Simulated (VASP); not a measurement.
# LiGaO2 (R-3m) in VASP: equation of state

Aim: energy against volume of LiGaO2 in PBE, for its equilibrium volume and stiffness.

All numbers are computed with VASP 6.6.1; they aren't measurements. Logs are shortened: lines on timing, memory, paths and dates and some standing lists are left out, and cuts for length are marked.

## 1. The crystal as given

Symmetry: R-3m, No. 166, trigonal system. Conventional cell: a = 2.950 Å, b = 2.950 Å, c = 14.654 Å, α = 90.00°, β = 90.00°, γ = 120.00°. Ga (site symmetry -3m) has 6 O at 2.03 Å as nearest neighbours. O (site symmetry 3m) is surrounded by 3 Ga at 2.03 Å and 3 Li at 2.17 Å. Li (site symmetry -3m) is surrounded by 6 O at 2.17 Å.

Measurements of this composition are mostly on another form, of space group No. 33.

## 2. Equation of state, PBE, 8.65 Å³/atom (volume scaled by 0.94)

Input file INCAR:

```
SYSTEM = LiGaO2
PREC = Accurate ; ENCUT = 520
EDIFF = 1E-7 ; ISMEAR = -1
SIGMA = 0.05 ; LREAL = .FALSE.
LASPH = .TRUE. ; NELM = 80
ALGO = Normal ; ISIF = 2
LWAVE = .FALSE. ; LCHARG = .FALSE.
GGA = PE ; NBANDS = 22
```

Input file KPOINTS:

```
Automatic mesh
0
G
  10 10 10
  0 0 0
```

Input file POSCAR:

```
LiGaO2
1.0
    1.4450932975      0.8343250043      4.7849848325
   -1.4450932975      0.8343250043      4.7849848325
    0.0000000000     -1.6686500086      4.7849848325
Ga O Li
1 2 1
Direct
    0.5000000000      0.5000000000      0.5000000000
    0.2414770000      0.2414770000      0.2414770000
    0.7585230000      0.7585230000      0.7585230000
    0.0000000000      0.0000000000      0.0000000000
```

Potentials or basis: VASP PAW PBE potentials, release 64 (Ga_d, O, Li_sv).

Command:

```sh
cat potpaw_PBE.64/Ga_d/POTCAR potpaw_PBE.64/O/POTCAR potpaw_PBE.64/Li_sv/POTCAR > POTCAR
mpirun -np 1 vasp_std > vasp.out
```

OUTCAR:

```text
SYSTEM = LiGaO2
   PREC = Accurate
   ENCUT = 520
   EDIFF = 1E-7
   ISMEAR = -1
   LREAL = .FALSE.
   LASPH = .TRUE.
   NELM = 80
   ISIF = 2
   GGA = PE

 Found    116 irreducible k-points:

 Following reciprocal coordinates:
            Coordinates               Weight
  0.000000  0.000000  0.000000      1.000000
  0.100000  0.000000 -0.000000      6.000000
  0.200000  0.000000 -0.000000      6.000000
  0.300000  0.000000 -0.000000      6.000000
  0.400000  0.000000 -0.000000      6.000000
  0.500000  0.000000 -0.000000      3.000000
   k-points           NKPTS =    116   k-points in BZ     NKDIM =    116   number of bands    NBANDS=     22
   number of dos      NEDOS =    301   number of ions     NIONS =      4
   total plane-waves  NPLWV =  64000
   dimension x,y,z NGX =    40 NGY =   40 NGZ =   40
   dimension x,y,z NGXF=    80 NGYF=   80 NGZF=   80
   ions per type =               1   2   1
   NGX,Y,Z   is equivalent  to a cutoff of  13.12, 13.12, 13.12 a.u.
   NGXF,Y,Z  is equivalent  to a cutoff of  26.24, 26.24, 26.24 a.u.
 SYSTEM =  LiGaO2
   PREC   = accura    normal or accurate (medium, high low for compatibility)
   ISTART =      0    job   : 0-new  1-cont  2-samecut
   ICHARG =      2    charge: 1-file 2-atom 10-const
   ISPIN  =      1    spin polarized calculation?
   LNONCOLLINEAR =      F non collinear calculations
   LSORBIT =      F    spin-orbit coupling
   LASPH  =      T    aspherical Exc in radial PAW
   ENCUT  =  520.0 eV  38.22 Ry    6.18 a.u.   9.42  9.42  9.42*2*pi/ulx,y,z
   NELM   =     80;   NELMIN=  2; NELMDL= -5     # of ELM steps
   EDIFF  = 0.1E-06   stopping-criterion for ELM
   LREAL  =      F    real-space projection
   EDIFFG = 0.1E-05   stopping-criterion for IOM
   NSW    =      0    number of steps for IOM
   IBRION =     -1    ionic relax: 0-MD 1-quasi-New 2-CG
   NFREE  =      0    steps in history (QN), initial steepest desc. (CG)
   ISIF   =      2    stress and relaxation
   ISYM   =      2    0-nonsym 1-usesym 2-fastsym
   POTIM  = 0.5000    time-step for ionic-motion
   TEBEG  =    0.0;   TEEND  =   0.0 temperature during run
   PSTRESS=    0.0 pullay stress
   NELECT =      28.0000    total number of electrons
   NUPDOWN=      -1.0000    fix difference up-down
   EMIN   =  10.00;   EMAX   =-10.00  energy-range for DOS
   EFERMI =   0.00;   METHOD = LEGACY
   ISMEAR =    -1;   SIGMA  =   0.05  broadening in eV -4-tet -1-fermi 0-gaus
   EFERMI_NEDOS =   21; number of points for ismear=-14 and -15
   IALGO  =     38    algorithm
   IMIX   =      4    mixing-type and parameters
     AMIX     =   0.40;   BMIX     =  1.00
     AMIX_MAG =   1.60;   BMIX_MAG =  1.00
  volume/ion in A,a.u.               =       8.65        58.40
  Fermi-wavevector in a.u.,A,eV,Ry     =   1.525363  2.882518 31.657112  2.326732
  Thomas-Fermi vector in A             =   2.633543
   LORBIT       =      0    0 simple, 1 ext, 2 COOP (PROOUT), +10 PAW based schemes
   GGA     = PE    functional components
   LHFCALC =     F    Hartree Fock is set to
   AEXX    =    0.0000 exact exchange contribution
   IVDW    =     0    specifies the selected vdW correction
   LEPSILON=     F    determine dielectric tensor
   LRPA    =     F    only Hartree local field effects (RPA)
 non-spin polarized calculation
  energy-cutoff  :      520.00
  volume of cell :       34.61
 maximum number of plane-waves:       954
 NGX is ok and might be reduce to    40
   NGX = 19   NGY = 19   NGZ = 19

 number of electron      28.0000003 magnetization

 Free energy of the ion-electron system (eV)
  ---------------------------------------------------
  ext. energy  EPLUGINS =         0.00000000
  ---------------------------------------------------
  free energy    TOTEN  =       -22.48472058 eV

  energy without entropy =      -22.48472058  energy(sigma->0) =      -22.48472058

 E-fermi :   5.0512     XC(G=0): -11.6897

 val. band max:        3.8954190134   @ k =  -0.2000   0.2000   0.0000
 cond. band min:       8.2304137672   @ k =   0.0000   0.0000   0.0000
 fundamental gap:      4.3349947538
 Fermi energy:         5.0511984978

 k-point     1 :       0.0000    0.0000    0.0000
  band No.  band energies     occupation
      1     -38.8936      2.00000
      2     -14.6377      2.00000
      3     -12.6532      2.00000
      4      -8.4650      2.00000
      5      -8.4650      2.00000
      6      -8.4006      2.00000
      7      -8.1378      2.00000
      8      -8.1378      2.00000
      9      -0.9219      2.00000
     10       3.4873      2.00000
     11       3.4873      2.00000
     12       3.6493      2.00000
     13       3.7294      2.00000
     14       3.7294      2.00000
     15       8.2304      0.00000
     16      11.0399      0.00000
     17      17.0271      0.00000
     18      17.6853      0.00000
     19      17.6853      0.00000
     20      23.2456      0.00000
     21      23.2456      0.00000
     22      23.4049      0.00000

 k-point     2 :       0.1000    0.0000   -0.0000
  band No.  band energies     occupation
      1     -38.8910      2.00000
      2     -14.5129      2.00000
      3     -12.6593      2.00000
      4      -8.4362      2.00000
      5      -8.4151      2.00000
      6      -8.3732      2.00000
      7      -8.1427      2.00000
      8      -8.1241      2.00000
      9      -0.8750      2.00000
     10       2.7577      2.00000
     11       3.2631      2.00000
     12       3.2708      2.00000
     13       3.6972      2.00000
     14       3.7554      2.00000
     15       8.8074      0.00000
     16      11.6379      0.00000
     17      16.6174      0.00000
     18      17.3222      0.00000
     19      17.9348      0.00000
     20      21.0476      0.00000
     21      22.3936      0.00000
     22      22.7727      0.00000

 k-point     3 :       0.2000    0.0000   -0.0000
  band No.  band energies     occupation
      1     -38.8841      2.00000
      2     -14.1637      2.00000
      3     -12.6778      2.00000
      4      -8.3725      2.00000
      5      -8.3705      2.00000
      6      -8.2838      2.00000
      7      -8.1437      2.00000
      8      -8.0072      2.00000
      9      -0.7805      2.00000
     10       1.3652      2.00000
     11       2.3523      2.00000
     12       2.8159      2.00000
     13       3.6149      2.00000
     14       3.7024      2.00000
     15       9.9684      0.00000
     16      12.8418      0.00000
     17      15.5547      0.00000
     18      16.8453      0.00000
     19      18.5047      0.00000
     20      18.9751      0.00000
     21      20.9723      0.00000
     22      21.4554      0.00000

 k-point     4 :       0.3000    0.0000   -0.0000
  band No.  band energies     occupation
      1     -38.8756      2.00000
      2     -13.6761      2.00000
      3     -12.7051      2.00000
      4      -8.3945      2.00000
      5      -8.3284      2.00000
      6      -8.2068      2.00000
      7      -8.1014      2.00000
      8      -7.7380      2.00000
      9      -0.9315      2.00000
     10       0.1827      2.00000
     11       1.5888      2.00000
     12       2.3397      2.00000
     13       3.3763      2.00000
     14       3.5914      2.00000
     15      10.9617      0.00000
     16      13.4064      0.00000
     17      15.1396      0.00000
     18      16.4722      0.00000
     19      17.6425      0.00000
     20      18.9805      0.00000
     21      19.6461      0.00000
     22      20.8846      0.00000

 k-point     5 :       0.4000    0.0000   -0.0000
  band No.  band energies     occupation
      1     -38.8687      2.00000
      2     -13.2217      2.00000
      3     -12.7265      2.00000
      4      -8.4436      2.00000
      5      -8.3283      2.00000
      6      -8.1529      2.00000
      7      -8.0290      2.00000
      8      -7.4805      2.00000
      9      -1.5410      2.00000
     10      -0.4228      2.00000
     11       1.5355      2.00000
     12       1.9836      2.00000
     13       2.9276      2.00000
     14       3.4925      2.00000
     15      11.2317      0.00000
     16      13.4489      0.00000
     17      15.0922      0.00000
     18      16.6334      0.00000
     19      17.0423      0.00000
     20      18.9735      0.00000
     21      19.1363      0.00000
     22      20.6475      0.00000

 k-point     6 :       0.5000    0.0000   -0.0000
  band No.  band energies     occupation
      1     -38.8661      2.00000
      2     -13.0341      2.00000
      3     -12.7289      2.00000
      4      -8.4697      2.00000
      5      -8.3329      2.00000
      6      -8.1343      2.00000
      7      -7.9957      2.00000
      8      -7.3790      2.00000
      9      -1.8309      2.00000
     10      -0.6676      2.00000
     11       1.8168      2.00000
     12       1.8524      2.00000
     13       2.5442      2.00000
     14       3.4541      2.00000
     15      11.1628      0.00000
     16      13.5668      0.00000
     17      14.9650      0.00000
     18      16.7514      0.00000
     19      16.9737      0.00000
     20      18.7733      0.00000
     21      19.1470      0.00000
     22      20.5858      0.00000

 [... further k-points ...]

------------------------ aborting loop because EDIFF is reached ----------------------------------------

  FORCE on cell =-STRESS in cart. coord.  units (eV):
  Direction    XX          YY          ZZ          XY          YZ          ZX
  --------------------------------------------------------------------------------------
  -------------------------------------------------------------------------------------
  Total        2.6662540      2.6662540      2.1306896      0.0000000      0.0000000      0.0000000
  in kB      123.4096564    123.4096564     98.6206392      0.0000000      0.0000000      0.0000000
  external PRESSURE =     115.1466506 kB  Pullay stress =       0.0000000 kB

 VOLUME and BASIS-vectors are now :
 -----------------------------------------------------------------------------
  energy-cutoff  :      520.00
  volume of cell :       34.61
      direct lattice vectors                 reciprocal lattice vectors
     1.445093297  0.834325004  4.784984833     0.345998422  0.199762282  0.069662359
    -1.445093297  0.834325004  4.784984833    -0.345998422  0.199762282  0.069662359
     0.000000000 -1.668650009  4.784984833     0.000000000 -0.399524564  0.069662359

 POSITION                                       TOTAL-FORCE (eV/Angst)
 -----------------------------------------------------------------------------------
      0.00000      0.00000      7.17748         0.000000      0.000000     -0.000000
      0.00000      0.00000      3.46639        -0.000000     -0.000000      0.647729
      0.00000      0.00000     10.88856        -0.000000     -0.000000     -0.647729
      0.00000      0.00000      0.00000        -0.000000      0.000000     -0.000000
 -----------------------------------------------------------------------------------
    total drift:                                0.000000      0.000000      0.000000

  FREE ENERGIE OF THE ION-ELECTRON SYSTEM (eV)
  ---------------------------------------------------
  free  energy   TOTEN  =       -22.4847205846 eV

  energy  without entropy=      -22.4847205846  energy(sigma->0) =      -22.48472058
```

Run time: 2.1 min. Hardware: 1 thread of Intel Xeon Platinum 8559C (Emerald Rapids), shared host; peak memory 0.29 GiB.

Results:

```
Free energy            : -22.4847 eV
Largest force          : 0.648 eV/Å
Band gap on the k mesh : 4.33 eV, indirect (least direct gap 4.50 eV)
```

Caveat: the cutoff is under 1.25 times the usual one of these potentials, so pressure, stress and relaxed cells hold a basis-set (Pulay) error.

## 3. Equation of state, PBE, 8.84 Å³/atom (volume scaled by 0.96)

Input file INCAR:

```
PREC = Accurate
ENCUT = 520
EDIFF = 1E-7
ISMEAR = -1
SIGMA = 0.05
LREAL = False
LASPH = True
NELM = 80
ALGO = Normal
ISIF = 2
LWAVE = False
LCHARG = False
GGA = PE
NBANDS = 22
```

Input file KPOINTS:

```
regular mesh
0
Gamma
  10 10 10
```

Input file POSCAR:

```
LiGaO2
1.0
    1.4552703461      0.8402007261      4.8186830191
   -1.4552703461      0.8402007261      4.8186830191
    0.0000000000     -1.6804014522      4.8186830191
Ga O Li
1 2 1
Direct
    0.5000000000      0.5000000000      0.5000000000
    0.2414770000      0.2414770000      0.2414770000
    0.7585230000      0.7585230000      0.7585230000
    0.0000000000      0.0000000000      0.0000000000
```

Potentials or basis: VASP PAW PBE potentials, release 64 (Ga_d, O, Li_sv).

Command:

```sh
cat potpaw_PBE.64/Ga_d/POTCAR potpaw_PBE.64/O/POTCAR potpaw_PBE.64/Li_sv/POTCAR > POTCAR
mpirun -np 1 vasp_std > vasp.out
```

It took 2.1 min on 1 thread of Intel Xeon Platinum 8559C (Emerald Rapids), shared host; peak memory 0.29 GiB.

The run converged. Its results:

- Free energy: -22.5290 eV
- Largest force: 0.440 eV/Å
- Band gap on the k mesh: 4.13 eV, indirect (least direct gap 4.30 eV)

Caveat: the cutoff is under 1.25 times the usual one of these potentials, so pressure, stress and relaxed cells hold a basis-set (Pulay) error.

## 4. Equation of state, PBE, 9.02 Å³/atom (volume scaled by 0.98)

Input file INCAR:

```
SYSTEM = LiGaO2
ALGO = Normal
EDIFF = 1E-7
ENCUT = 520
GGA = PE
ISIF = 2
ISMEAR = -1
LASPH = .TRUE.
LCHARG = .FALSE.
LREAL = .FALSE.
LWAVE = .FALSE.
NBANDS = 22
NELM = 60
PREC = Accurate
SIGMA = 0.05
```

Input file KPOINTS:

```
k-points
0
G
  10 10 10
  0 0 0
```

Input file POSCAR:

```
LiGaO2
1.0
    1.4653070105      0.8459953970      4.8519163659
   -1.4653070105      0.8459953970      4.8519163659
    0.0000000000     -1.6919907940      4.8519163659
Ga O Li
1 2 1
Direct
    0.5000000000      0.5000000000      0.5000000000
    0.2414770000      0.2414770000      0.2414770000
    0.7585230000      0.7585230000      0.7585230000
    0.0000000000      0.0000000000      0.0000000000
```

Command:

```sh
cat potpaw_PBE.64/Ga_d/POTCAR potpaw_PBE.64/O/POTCAR potpaw_PBE.64/Li_sv/POTCAR > POTCAR
mpirun -np 1 vasp_std > vasp.out
```

Run time: 2.2 min. Hardware: 1 thread of Intel Xeon Platinum 8559C (Emerald Rapids), shared host; peak memory 0.29 GiB.

It converged, with:

```
Free energy            : -22.5548 eV
Largest force          : 0.250 eV/Å
Band gap on the k mesh : 3.93 eV, indirect (least direct gap 4.11 eV)
```

Caveat: the cutoff is under 1.25 times the usual one of these potentials, so pressure, stress and relaxed cells hold a basis-set (Pulay) error.

## 5. Equation of state, PBE, 9.39 Å³/atom (volume scaled by 1.02)

Input file INCAR:

```
SYSTEM = LiGaO2
  PREC = Accurate
  ENCUT = 520
  EDIFF = 1E-7
  ISMEAR = -1
  SIGMA = 0.05
  LREAL = .FALSE.
  LASPH = .TRUE.
  NELM = 100
  ALGO = Normal
  ISIF = 2
  LWAVE = .FALSE.
  LCHARG = .FALSE.
  GGA = PE
  NBANDS = 22
```

Input file KPOINTS:

```
Automatic mesh
0
G
  10 10 10
  0 0 0
```

Input file POSCAR:

```
LiGaO2
1.0
    1.4849779082      0.8573523951      4.9170505323
   -1.4849779082      0.8573523951      4.9170505323
    0.0000000000     -1.7147047902      4.9170505323
Ga O Li
1 2 1
Direct
    0.5000000000      0.5000000000      0.5000000000
    0.2414770000      0.2414770000      0.2414770000
    0.7585230000      0.7585230000      0.7585230000
    0.0000000000      0.0000000000      0.0000000000
```

Command:

```sh
cat potpaw_PBE.64/Ga_d/POTCAR potpaw_PBE.64/O/POTCAR potpaw_PBE.64/Li_sv/POTCAR > POTCAR
mpirun -np 1 vasp_std > vasp.out
```

It took 2.3 min on 1 thread of Intel Xeon Platinum 8559C (Emerald Rapids), shared host; peak memory 0.29 GiB.

The run converged. Its results:

- Free energy: -22.5585 eV
- Largest force: 0.084 eV/Å
- Band gap on the k mesh: 3.57 eV, indirect (least direct gap 3.75 eV)

Caveat: the cutoff is under 1.25 times the usual one of these potentials, so pressure, stress and relaxed cells hold a basis-set (Pulay) error.

## 6. Equation of state, PBE, 9.57 Å³/atom (volume scaled by 1.04)

Input file INCAR:

```
SYSTEM = LiGaO2
PREC     = Accurate       ! precision mode
ENCUT    = 520            ! plane-wave cutoff, eV
EDIFF    = 1E-7           ! SCF threshold, eV
ISMEAR   = -1             ! smearing method
SIGMA    = 0.05           ! smearing width, eV
LREAL    = .FALSE.        ! projectors in reciprocal space
LASPH    = .TRUE.         ! aspherical terms in the spheres
NELM     = 80             ! most SCF steps
ALGO     = Normal         ! electronic algorithm
ISIF     = 2              ! what is computed and relaxed
LWAVE    = .FALSE.        ! write WAVECAR
LCHARG   = .FALSE.        ! write CHGCAR
GGA      = PE             ! functional
NBANDS   = 22             ! bands
```

Input file KPOINTS:

```
regular mesh
0
G
  10 10 10
  0 0 0
```

Input file POSCAR:

```
LiGaO2
1.0
    1.4946208921      0.8629197744      4.9489803266
   -1.4946208921      0.8629197744      4.9489803266
    0.0000000000     -1.7258395489      4.9489803266
Ga O Li
1 2 1
Direct
    0.5000000000      0.5000000000      0.5000000000
    0.2414770000      0.2414770000      0.2414770000
    0.7585230000      0.7585230000      0.7585230000
    0.0000000000      0.0000000000      0.0000000000
```

Potentials or basis: VASP PAW PBE potentials, release 64 (Ga_d, O, Li_sv).

Command:

```sh
cat potpaw_PBE.64/Ga_d/POTCAR potpaw_PBE.64/O/POTCAR potpaw_PBE.64/Li_sv/POTCAR > POTCAR
mpirun -np 1 vasp_std > vasp.out
```

It took 2.4 min on 1 thread of Intel Xeon Platinum 8559C (Emerald Rapids), shared host; peak memory 0.29 GiB.

The run converged. Its results:

| Property | Result |
| --- | --- |
| Free energy | -22.5395 eV |
| Largest force | 0.231 eV/Å |
| Band gap on the k mesh | 3.40 eV, indirect (least direct gap 3.56 eV) |

Caveat: the cutoff is under 1.25 times the usual one of these potentials, so pressure, stress and relaxed cells hold a basis-set (Pulay) error.

## 7. Equation of state, PBE, 9.76 Å³/atom (volume scaled by 1.06)

Input file INCAR:

```
SYSTEM = LiGaO2
  PREC = Accurate
  ENCUT = 520
  EDIFF = 1E-7
  ISMEAR = -1
  SIGMA = 0.05
  LREAL = .FALSE.
  LASPH = .TRUE.
  NELM = 100
  ALGO = Normal
  ISIF = 2
  LWAVE = .FALSE.
  LCHARG = .FALSE.
  GGA = PE
  NBANDS = 22
```

KPOINTS is that of step 6.

Input file POSCAR:

```
LiGaO2
1.0
    1.5041410271      0.8684162269      4.9805033441
   -1.5041410271      0.8684162269      4.9805033441
    0.0000000000     -1.7368324538      4.9805033441
Ga O Li
1 2 1
Direct
    0.5000000000      0.5000000000      0.5000000000
    0.2414770000      0.2414770000      0.2414770000
    0.7585230000      0.7585230000      0.7585230000
    0.0000000000      0.0000000000      0.0000000000
```

Command:

```sh
cat potpaw_PBE.64/Ga_d/POTCAR potpaw_PBE.64/O/POTCAR potpaw_PBE.64/Li_sv/POTCAR > POTCAR
mpirun -np 1 vasp_std > vasp.out
```

It took 2.2 min on 1 thread of Intel Xeon Platinum 8559C (Emerald Rapids), shared host; peak memory 0.29 GiB.

It converged, with:

```yaml
Free_energy: -22.5086 eV
Largest_force: 0.365 eV/Å
Band_gap_on_the_k_mesh: 3.24 eV, indirect (least direct gap 3.39 eV)
```

Caveat: the cutoff is under 1.25 times the usual one of these potentials, so pressure, stress and relaxed cells hold a basis-set (Pulay) error.

## 8. Equation of state, PBE

Potentials or basis: VASP PAW PBE potentials, release 64 (Ga_d, O, Li_sv).

No new run: the results of the series are fitted here.

What came out:

* Equilibrium volume: 9.23 Å³/atom
* Bulk modulus at fixed shape and positions: 160 GPa
* Pressure derivative of the bulk modulus: 4.4

Energy against volume, from the lowest point:
| volume (Å³/atom) | energy (meV/atom) |
| --- | --- |
| 8.654 | 19.84 |
| 8.838 | 8.77 |
| 9.022 | 2.31 |
| 9.206 | 0.00 |
| 9.390 | 1.40 |
| 9.574 | 6.13 |
| 9.758 | 13.86 |

Caveat: the cutoff is under 1.25 times the usual one of these potentials, so pressure, stress and relaxed cells hold a basis-set (Pulay) error; the cell was scaled at fixed shape and fractional positions, which overstates the stiffness of a crystal with free parameters, most of all of layers and chains.
